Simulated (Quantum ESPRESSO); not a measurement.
# CdO2 (P-3m1) in Quantum ESPRESSO: single point with PBE

Aim: the single point of CdO2 with PBE.

Program: Quantum ESPRESSO 7.5. These are calculated values, not measurements. Logs are shortened: lines on timing, memory, paths and dates and some standing lists are left out, and cuts for length are marked.

## Step 1: Starting point

The structure is trigonal, space group P-3m1 (No. 164). The conventional cell has a = 3.476 Å, b = 3.476 Å, c = 4.148 Å, α = 90.00°, β = 90.00°, γ = 120.00°. Cd (site symmetry -3m) has 6 O at 2.25 Å as nearest neighbours. Around O (site symmetry 3m) lie 3 Cd at 2.25 Å.

The cell comes from a database or a generator and needn't be the stable form of this composition.

## Step 2: Single point, PBE

Input file run.py:

```python
import numpy as np
from ase.calculators.espresso import Espresso, EspressoProfile
from ase.io import read

atoms = read('POSCAR')

input_data = {
    'control': {'calculation': 'scf', 'prefix': 'pwscf', 'outdir': './tmp', 'tprnfor': True, 'tstress': True, 'disk_io': 'nowf'},
    'system': {'ecutwfc': 60.0, 'ecutrho': 480.0, 'nbnd': 19, 'occupations': 'smearing', 'smearing': 'fd', 'degauss': 0.00367493},
    'electrons': {'conv_thr': 6e-10, 'electron_maxstep': 120, 'mixing_beta': 0.5},
}
pseudopotentials = {'O': 'O.pbe-n-kjpaw_psl.0.1.UPF', 'Cd': 'Cd.pbe-dn-rrkjus_psl.0.3.1.UPF'}
profile = EspressoProfile(command='pw.x', pseudo_dir='pseudo')
dft = Espresso(profile=profile, input_data=input_data, pseudopotentials=pseudopotentials, kpts=(9, 9, 7), koffset=(0, 0, 0))
atoms.calc = dft

print(f'energy {atoms.get_potential_energy():.8f} eV')
print('forces (eV/A)')
print(np.round(atoms.get_forces(), 6))
print('stress (eV/A^3, Voigt)')
print(np.round(atoms.get_stress(), 8))
print(f'Fermi level {dft.get_fermi_level():.4f} eV')
```

Input file POSCAR:

```
CdO2
1.0
    3.4762295762      0.0000000000      0.0000000000
   -1.7381147881      3.0105031223      0.0000000000
    0.0000000000      0.0000000000      4.1480760000
Cd O
1 2
Direct
    0.0000000000      0.0000000000      0.0000000000
    0.3333333333      0.6666666667      0.2442190000
    0.6666666667      0.3333333333      0.7557810000
```

Potentials or basis: SSSP 1.3 efficiency PBE.

The run is started by

```bash
OMP_NUM_THREADS=1 python run.py
```

Output:

```text
energy -2792.85281007 eV
forces (eV/A)
[[-0.        0.        0.      ]
 [ 0.        0.       -0.064388]
 [ 0.        0.        0.064388]]
stress (eV/A^3, Voigt)
[ 0.03311244  0.03311244  0.03345032 -0.         -0.         -0.        ]
Fermi level 4.6560 eV
```

espresso.pwi:

```text
&CONTROL
   calculation      = 'scf'
   tstress          = .true.
   tprnfor          = .true.
   outdir           = './tmp'
   prefix           = 'pwscf'
   disk_io          = 'nowf'
   pseudo_dir       = 'pseudo'
/
&SYSTEM
   nbnd             = 19
   ecutwfc          = 60.0
   ecutrho          = 480.0
   occupations      = 'smearing'
   degauss          = 0.00367493
   smearing         = 'fd'
   ntyp             = 2
   nat              = 3
   ibrav            = 0
/
&ELECTRONS
   electron_maxstep = 120
   conv_thr         = 6e-10
   mixing_beta      = 0.5
/
&IONS
/
&CELL
/
&FCP
/
&RISM
/
ATOMIC_SPECIES
Cd 112.414 Cd.pbe-dn-rrkjus_psl.0.3.1.UPF
O 15.999 O.pbe-n-kjpaw_psl.0.1.UPF

K_POINTS automatic
9 9 7  0 0 0

CELL_PARAMETERS angstrom
3.47622957620000 0.00000000000000 0.00000000000000
-1.73811478810000 3.01050312230000 0.00000000000000
0.00000000000000 0.00000000000000 4.14807600000000

ATOMIC_POSITIONS angstrom
Cd 0.0000000000 0.0000000000 0.0000000000  
O -0.0000000002 2.0070020816 1.0130389726  
O 1.7381147883 1.0035010407 3.1350370274
```

espresso.pwo:

```text
This program is part of the open-source Quantum ESPRESSO suite
     for quantum simulation of materials; please cite
         "P. Giannozzi et al., J. Phys.:Condens. Matter 21 395502 (2009);
         "P. Giannozzi et al., J. Phys.:Condens. Matter 29 465901 (2017);
         "P. Giannozzi et al., J. Chem. Phys. 152 154105 (2020);
     in publications or presentations arising from this work. More details at

Warning: card &CELL ignored
Warning: card &FCP ignored
Warning: card &RISM ignored

     file Cd.pbe-dn-rrkjus_psl.0.3.1.UPF: wavefunction(s)  4D renormalized
     file O.pbe-n-kjpaw_psl.0.1.UPF: wavefunction(s)  2P renormalized
     Message from routine setup:
     using ibrav=0 with symmetry is DISCOURAGED, use correct ibrav instead

     G-vector sticks info
     --------------------
     sticks:   dense  smooth     PW     G-vecs:    dense   smooth      PW
     Sum        1417     721    211                51991    18387    3015

     Using Slab Decomposition

     bravais-lattice index     =            0
     lattice parameter (alat)  =       6.5691  a.u.
     unit-cell volume          =     292.9482 (a.u.)^3
     number of atoms/cell      =            3
     number of atomic types    =            2
     number of electrons       =        24.00
     number of Kohn-Sham states=           19
     kinetic-energy cutoff     =      60.0000  Ry
     charge density cutoff     =     480.0000  Ry
     scf convergence threshold =      6.0E-10
     mixing beta               =       0.5000
     number of iterations used =            8  plain     mixing
     Exchange-correlation= SLA  PW   PBX  PBC
                           (   1   4   3   4   0   0   0)

     celldm(1)=   6.569122  celldm(2)=   0.000000  celldm(3)=   0.000000
     celldm(4)=   0.000000  celldm(5)=   0.000000  celldm(6)=   0.000000

     crystal axes: (cart. coord. in units of alat)
               a(1) = (   1.000000   0.000000   0.000000 )
               a(2) = (  -0.500000   0.866025   0.000000 )
               a(3) = (   0.000000   0.000000   1.193269 )

     reciprocal axes: (cart. coord. in units 2 pi/alat)
               b(1) = (  1.000000  0.577350 -0.000000 )
               b(2) = (  0.000000  1.154701  0.000000 )
               b(3) = (  0.000000 -0.000000  0.838034 )

     PseudoPot. # 1 for Cd read from file:
     Cd.pbe-dn-rrkjus_psl.0.3.1.UPF
     Pseudo is Ultrasoft + core correction, Zval = 12.0
     Generated using "atomic" code by A. Dal Corso  v.5.0.99 svn rev. 10869
     Using radial grid of 1239 points,  6 beta functions with:
                l(1) =   0
                l(2) =   0
                l(3) =   1
                l(4) =   1
                l(5) =   2
                l(6) =   2
     Q(r) pseudized with 0 coefficients

     PseudoPot. # 2 for O  read from file:
     O.pbe-n-kjpaw_psl.0.1.UPF
     Pseudo is Projector augmented-wave + core cor, Zval =  6.0
     Generated using "atomic" code by A. Dal Corso  v.5.0.99 svn rev. 10869
     Shape of augmentation charge: BESSEL
     Using radial grid of 1095 points,  4 beta functions with:
                l(1) =   0
                l(2) =   0
                l(3) =   1
                l(4) =   1
     Q(r) pseudized with 0 coefficients

     atomic species   valence    mass     pseudopotential
     Cd               12.00   112.41400     Cd( 1.00)
     O                 6.00    15.99900     O ( 1.00)

     12 Sym. Ops., with inversion, found

   Cartesian axes

     site n.     atom                  positions (alat units)
         1        Cd     tau(   1) = (   0.0000000   0.0000000   0.0000000  )
         2        O      tau(   2) = (  -0.0000000   0.5773503   0.2914189  )
         3        O      tau(   3) = (   0.5000000   0.2886751   0.9018498  )

     number of k points=    69  Fermi-Dirac smearing, width (Ry)=  0.0037
                       cart. coord. in units 2pi/alat
        k(    1) = (   0.0000000   0.0000000   0.0000000), wk =   0.0035273
        k(    2) = (   0.0000000   0.0000000   0.1197192), wk =   0.0070547
        k(    3) = (   0.0000000   0.0000000   0.2394383), wk =   0.0070547
        k(    4) = (   0.0000000   0.0000000   0.3591575), wk =   0.0070547
        k(    5) = (   0.0000000   0.1283001   0.0000000), wk =   0.0211640
        k(    6) = (   0.0000000   0.1283001   0.1197192), wk =   0.0211640
[... 61 lines left out ...]
        k(   68) = (  -0.2222222   0.5132002  -0.2394383), wk =   0.0423280
        k(   69) = (  -0.2222222   0.5132002  -0.3591575), wk =   0.0423280

     Dense  grid:    51991 G-vectors     FFT dimensions: (  45,  45,  60)

     Smooth grid:    18387 G-vectors     FFT dimensions: (  36,  36,  40)

     Initial potential from superposition of free atoms

     starting charge      23.9951, renormalised to      24.0000
     Starting wfcs are   17 randomized atomic wfcs +    2 random wfcs

     Self-consistent Calculation

     iteration #  1     ecut=    60.00 Ry     beta= 0.50
     Davidson diagonalization with overlap
     ethr =  1.00E-02,  avg # of iterations =  6.3

     Threshold (ethr) on eigenvalues was too large:
     Diagonalizing with lowered threshold

     Davidson diagonalization with overlap
     ethr =  8.41E-04,  avg # of iterations =  1.0

     total energy              =    -205.20396885 Ry
     estimated scf accuracy    <       0.19887546 Ry

     iteration #  2     ecut=    60.00 Ry     beta= 0.50
     Davidson diagonalization with overlap
     ethr =  8.29E-04,  avg # of iterations =  2.1

     total energy              =    -205.25079448 Ry
     estimated scf accuracy    <       0.09479280 Ry

     iteration #  3     ecut=    60.00 Ry     beta= 0.50
     Davidson diagonalization with overlap
     ethr =  3.95E-04,  avg # of iterations =  1.6

     total energy              =    -205.26997116 Ry
     estimated scf accuracy    <       0.00437826 Ry

     iteration #  4     ecut=    60.00 Ry     beta= 0.50
     Davidson diagonalization with overlap
     ethr =  1.82E-05,  avg # of iterations =  3.5

     total energy              =    -205.27086483 Ry
     estimated scf accuracy    <       0.00066228 Ry

     iteration #  5     ecut=    60.00 Ry     beta= 0.50
     Davidson diagonalization with overlap
     ethr =  2.76E-06,  avg # of iterations =  3.7
[... 15 lines left out ...]
     total energy              =    -205.27091334 Ry
     estimated scf accuracy    <       0.00000005 Ry

     iteration #  8     ecut=    60.00 Ry     beta= 0.50
     Davidson diagonalization with overlap
     ethr =  2.25E-10,  avg # of iterations =  2.4

     total energy              =    -205.27091336 Ry
     estimated scf accuracy    <          6.2E-09 Ry

     iteration #  9     ecut=    60.00 Ry     beta= 0.50
     Davidson diagonalization with overlap
     ethr =  2.60E-11,  avg # of iterations =  2.3

     total energy              =    -205.27091337 Ry
     estimated scf accuracy    <          2.0E-09 Ry

     iteration # 10     ecut=    60.00 Ry     beta= 0.50
     Davidson diagonalization with overlap
     ethr =  8.27E-12,  avg # of iterations =  1.4

     End of self-consistent calculation

          k = 0.0000 0.0000 0.0000 (  2269 PWs)   bands (ev):

   -12.5210 -11.1257  -2.5474  -2.5474  -2.1915  -1.5867  -1.5867   2.4907
     3.7108   3.7108   4.5961   4.5961   4.6880   7.9716  13.2021  18.3289
    18.3289  19.3526  23.1032

          k = 0.0000 0.0000 0.1197 (  2293 PWs)   bands (ev):

   -12.4705 -11.1880  -2.5443  -2.5443  -2.1406  -1.5906  -1.5906   2.5121
     3.6607   3.6607   4.3922   4.6555   4.6555   8.3389  13.0180  18.3465
    18.3465  19.4723  23.1966

          k = 0.0000 0.0000 0.2394 (  2311 PWs)   bands (ev):

   -12.3348 -11.3499  -2.5374  -2.5374  -2.0220  -1.5991  -1.5991   2.5967
     3.5648   3.5648   3.7964   4.7721   4.7721   9.1533  12.4609  18.4001
    18.4001  20.0472  22.8724

          k = 0.0000 0.0000 0.3592 (  2258 PWs)   bands (ev):

   -12.1818 -11.5238  -2.5320  -2.5320  -1.9219  -1.6056  -1.6056   2.7847
     3.2571   3.4989   3.4989   4.8548   4.8548   9.9944  11.7321  18.4609
    18.4609  21.0095  22.2842

          k = 0.0000 0.1283 0.0000 (  2280 PWs)   bands (ev):

   -12.4552 -11.1704  -2.4865  -2.4342  -2.1345  -1.6157  -1.5989   2.4198
     3.3079   3.5472   4.3754   4.6616   4.7685   8.4857  13.5767  17.4089
    18.5056  19.2863  22.2508
[... 363 lines left out ...]
   -11.7311 -11.6731  -2.2038  -2.1354  -1.6294  -1.4769  -1.4390   1.4551
     1.7751   2.7498   3.7281   4.4532   4.9136  11.9493  13.2594  15.6682
    17.8855  18.9119  21.3882

          k =-0.2222 0.5132-0.1197 (  2295 PWs)   bands (ev):

   -11.7535 -11.6246  -2.0487  -1.9568  -1.6662  -1.5056  -1.4414   0.8986
     2.3546   2.8146   3.4379   4.2550   4.5846  12.0799  14.7410  16.1796
    16.5929  19.8547  20.4268

          k =-0.2222 0.5132-0.2394 (  2302 PWs)   bands (ev):

   -11.7171 -11.6469  -2.0731  -1.9824  -1.6427  -1.4885  -1.4269   1.1089
     2.0269   2.5451   3.3303   4.4544   4.9051  12.2252  14.5104  15.4088
    16.9164  19.2315  20.5983

          k =-0.2222 0.5132-0.3592 (  2310 PWs)   bands (ev):

   -11.6810 -11.6712  -2.0828  -2.0178  -1.6195  -1.4815  -1.4171   1.3302
     1.8446   2.3811   3.0831   4.7425   5.0148  12.4185  13.7841  15.7195
    17.2388  18.5842  20.0690

     the Fermi energy is     4.6560 ev

!    total energy              =    -205.27091337 Ry
     estimated scf accuracy    <          5.4E-11 Ry
     smearing contrib. (-TS)   =      -0.00298651 Ry
     internal energy E=F+TS    =    -205.26792686 Ry

     The total energy is F=E-TS. E is the sum of the following terms:
     one-electron contribution =     -56.92232577 Ry
     hartree contribution      =      47.96186466 Ry
     xc contribution           =     -57.33331333 Ry
     ewald contribution        =    -119.89059071 Ry
     one-center paw contrib.   =     -19.08356171 Ry

     convergence has been achieved in  10 iterations

     Forces acting on atoms (cartesian axes, Ry/au):

     atom    1 type  1   force =    -0.00000000    0.00000000    0.00000000
     atom    2 type  2   force =     0.00000000    0.00000000   -0.00250431
     atom    3 type  2   force =     0.00000000    0.00000000    0.00250431

     Total force =     0.003542     Total SCF correction =     0.000001

     Computing stress (Cartesian axis) and pressure

          total   stress  (Ry/bohr**3)                   (kbar)     P=      -53.23
  -0.00036064   0.00000000   0.00000000          -53.05        0.00        0.00
   0.00000000  -0.00036064   0.00000000            0.00      -53.05        0.00
   0.00000000   0.00000000  -0.00036432            0.00        0.00      -53.59

=------------------------------------------------------------------------------=
   JOB DONE.
=------------------------------------------------------------------------------=
```

Wall time 46 s (1 thread of Arm Neoverse V2, shared host); peak memory 0.27 GiB.

What came out:

```yaml
Free_energy: -2792.8531 eV
Pressure: -5.3 GPa
Largest_force: 0.064 eV/Å
Band_gap_on_the_k_mesh: none (metal or under the smearing width)
```

Forces in eV/Å, atoms in the order of the input:
```
Cd   0.000  0.000  0.000
O    0.000  0.000 -0.064
O    0.000  0.000  0.064
```

Levels at points of the mesh, in eV from the Fermi level:
```
           k point  band 8  band 9  band 10  band 11  band 12  band 13  band 14  band 15  band 16  band 17
(0.00, 0.00, 0.00)   -2.17   -0.95    -0.95    -0.06    -0.06     0.03     3.32     8.55    13.67    13.67
```

## Step 3: The reference run

An earlier run on the cell as given: functional PBE; potentials or basis SSSP 1.3 efficiency PBE; cutoff 816 eV; density cutoff 6531 eV; k mesh 9 × 9 × 7; occupations fermi-dirac, width 0.05 eV; no spin polarisation.

- Pressure: -5.3 GPa
- Largest force: 0.064 eV/Å
- Band gap on the k mesh: none (metal or under the smearing width)
